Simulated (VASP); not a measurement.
**VASP 6.6.1 run: H₄C**

INCAR

```
ENCUT = 520
NELM = 120
IBRION = -1
LWAVE = .FALSE.
EDIFF = 1E-7
LCHARG = .FALSE.
ISIF = 2
LREAL = .FALSE.
ISMEAR = -1
NBANDS = 12
LASPH = .TRUE.
PREC = Accurate
METAGGA = RTPSS
NSW = 0
SIGMA = 0.02
```

KPOINTS

```
KPOINTS created by Atomic Simulation Environment
0
Gamma
8 8 8
0 0 0
```

POSCAR

```
H  C
 1.0000000000000000
    -2.2526877390658888    2.2526877390658888    2.2526877390658888
     2.2526877390658888   -2.2526877390658888    2.2526877390658888
     2.2526877390658888    2.2526877390658888   -2.2526877390658888
 H   C
   4   1
Cartesian
  1.6240248471668810  1.6240248471668810 -1.6240248471668810
 -1.6240248471668810  1.6240248471668810  1.6240248471668810
  1.6240248471668810 -1.6240248471668810  1.6240248471668810
  0.6286628918990079  0.6286628918990079  0.6286628918990079
  0.0000000000000000  0.0000000000000000 -0.0000000000000000
```

The recommended PBE PAW datasets give the neutral cell 8 valence electrons.

Command

```
mpirun -np 1 vasp_std
```

OSZICAR

```
N       E                     dE             d eps       ncg     rms          rms(c)
DAV:   1     0.275720012137E+03    0.27572E+03   -0.11995E+06   696   0.226E+06
DAV:   2     0.154451251833E+03   -0.12127E+03   -0.11626E+03  1392   0.706E+03
DAV:   3     0.922848977053E+02   -0.62166E+02   -0.60379E+02  1376   0.864E+02
DAV:   4     0.610368784061E+02   -0.31248E+02   -0.30782E+02  1392   0.196E+03
DAV:   5     0.392332363448E+02   -0.21804E+02   -0.20767E+02  1392   0.661E+02    0.803E+01
DAV:   6    -0.222754707726E+02   -0.61509E+02   -0.60133E+02   760   0.163E+02    0.214E+01
DAV:   7    -0.296245204540E+02   -0.73490E+01   -0.99196E+01   828   0.888E+01    0.270E+01
DAV:   8    -0.268708620553E+02    0.27537E+01   -0.34020E+00   864   0.110E+01    0.208E+01
DAV:   9    -0.255944246842E+02    0.12764E+01   -0.15025E+01   780   0.168E+01    0.492E+00
DAV:  10    -0.255332225186E+02    0.61202E-01   -0.12596E+00   820   0.568E+00    0.187E+00
DAV:  11    -0.255685090620E+02   -0.35287E-01   -0.24590E-01   764   0.291E+00    0.178E+00
DAV:  12    -0.255584755569E+02    0.10034E-01   -0.26776E-02   828   0.796E-01    0.534E-01
DAV:  13    -0.255707959116E+02   -0.12320E-01   -0.47681E-02   724   0.133E+00    0.439E-01
DAV:  14    -0.255691867672E+02    0.16091E-02   -0.26031E-03   824   0.300E-01    0.260E-01
DAV:  15    -0.255690359983E+02    0.15077E-03   -0.18109E-03   732   0.244E-01    0.674E-02
DAV:  16    -0.255690849885E+02   -0.48990E-04   -0.15235E-04   864   0.848E-02    0.140E-02
DAV:  17    -0.255690869457E+02   -0.19571E-05   -0.48894E-06   748   0.171E-02    0.589E-03
DAV:  18    -0.255690870344E+02   -0.88789E-07   -0.35080E-06   756   0.132E-02    0.728E-03
DAV:  19    -0.255690869133E+02    0.12112E-06   -0.45335E-07   856   0.355E-03    0.316E-03
DAV:  20    -0.255690869272E+02   -0.13825E-07   -0.20092E-07   712   0.235E-03
   1 F= -.25569087E+02 E0= -.25569087E+02  d E =-.355360E-11
```

Standard output (part)

```
POSCAR found type information on POSCAR H C
 POSCAR found :  2 types and       5 ions
 LDA part: xc-table for (None), standard interpolation
 POSCAR, INCAR and KPOINTS ok, starting setup
 WAVECAR not read
 entering main loop
```

From OUTCAR

```
k-points           NKPTS =     29   k-points in BZ     NKDIM =     29   number of bands    NBANDS=     12

   NELECT =       8.0000    total number of electrons

   dimension x,y,z NGX =    30 NGY =   30 NGZ =   30
   dimension x,y,z NGXF=    60 NGYF=   60 NGZF=   60

  energy-cutoff  :      520.00
  volume of cell :       45.73
      direct lattice vectors                 reciprocal lattice vectors
    -2.252687739  2.252687739  2.252687739     0.000000000  0.221957083  0.221957083
     2.252687739 -2.252687739  2.252687739     0.221957083  0.000000000  0.221957083
     2.252687739  2.252687739 -2.252687739     0.221957083  0.221957083  0.000000000

 k-points in reciprocal lattice and weights: KPOINTS created by Atomic Simulation Env
   0.00000000  0.00000000  0.00000000       0.002
   0.12500000  0.00000000  0.00000000       0.023
   0.25000000  0.00000000  0.00000000       0.023
   0.37500000  0.00000000  0.00000000       0.023
   0.50000000  0.00000000  0.00000000       0.012
   0.12500000  0.12500000  0.00000000       0.047
   0.25000000  0.12500000  0.00000000       0.094
   0.37500000  0.12500000  0.00000000       0.094
   ...

 E-fermi :  -5.7847

 k-point     1 :       0.0000    0.0000    0.0000
  band No.  band energies     occupation
      1     -15.2759      2.00000
      2      -6.2515      2.00000
      3      -6.2515      2.00000
      4      -6.2515      2.00000
      5       2.3332      0.00000
      6       6.9490      0.00000
      7       6.9490      0.00000
      8       6.9490      0.00000
      9      12.2167      0.00000
     10      12.2167      0.00000
     11      12.7578      0.00000
     12      12.7578      0.00000

 k-point     2 :       0.1250    0.0000    0.0000
  band No.  band energies     occupation
      1     -15.2111      2.00000
      2      -6.4757      2.00000
      3      -6.3265      2.00000
      4      -6.2556      2.00000
      5       2.6588      0.00000
      6       6.6526      0.00000
      7       6.8274      0.00000
      8       7.3576      0.00000
      9      10.7947      0.00000
     10      11.4800      0.00000
     11      13.4721      0.00000
     12      14.0711      0.00000

 k-point     3 :       0.2500    0.0000    0.0000
  band No.  band energies     occupation
      1     -15.0474      2.00000
      2      -6.9906      2.00000
      3      -6.4996      2.00000
      4      -6.2668      2.00000
      5       3.3987      0.00000
      6       6.0865      0.00000
      7       6.4687      0.00000
      8       8.4924      0.00000
      9      10.4337      0.00000
     10      11.0897      0.00000
     11      15.0289      0.00000
     12      15.2689      0.00000

 k-point     4 :       0.3750    0.0000    0.0000
  band No.  band energies     occupation
      1     -14.8697      2.00000
      2      -7.4804      2.00000
      3      -6.6622      2.00000
      4      -6.2783      2.00000
      5       3.9629      0.00000
      6       5.6432      0.00000
      7       6.3645      0.00000
      8      10.0971      0.00000
      9      10.8943      0.00000
     10      11.1743      0.00000
     11      13.1773      0.00000
     12      14.5461      0.00000

 ...

  Total        0.3986674      0.3986674      0.3986674      0.0000000     -0.0000000     -0.0000000
  in kB       13.9687752     13.9687752     13.9687752      0.0000000     -0.0000000     -0.0000000
  external PRESSURE =      13.9687752 kB  Pullay stress =       0.0000000 kB

 POSITION                                       TOTAL-FORCE (eV/Angst)
 -----------------------------------------------------------------------------------
      1.62402      1.62402     -1.62402        -0.077579     -0.077579      0.077579
     -1.62402      1.62402      1.62402         0.077579     -0.077579     -0.077579
      1.62402     -1.62402      1.62402        -0.077579      0.077579     -0.077579
      0.62866      0.62866      0.62866         0.077579      0.077579      0.077579
      0.00000      0.00000      0.00000         0.000000     -0.000000      0.000000
 -----------------------------------------------------------------------------------
    total drift:                               -0.000000     -0.000000     -0.000000

  FREE ENERGIE OF THE ION-ELECTRON SYSTEM (eV)
  ---------------------------------------------------
  free  energy   TOTEN  =       -25.5690869272 eV

  energy  without entropy=      -25.5690869271  energy(sigma->0) =      -25.56908693
```

It converged. Results: gap between bands v and c on the k mesh 8.58 eV; least direct gap on the k mesh 8.58 eV; pressure 1.4 GPa; largest force 0.13 eV/Å. Band v is the last that the valence electrons fill when counted band by band, and c is the next.

On sound settings PBE gives a gap of 7.95 eV on its mesh and a pressure of 1.8 GPa for the intended cell.

The run took about 83 s on one core of a shared host (Intel Xeon Platinum 8488C) and held 0.17 GiB at most.
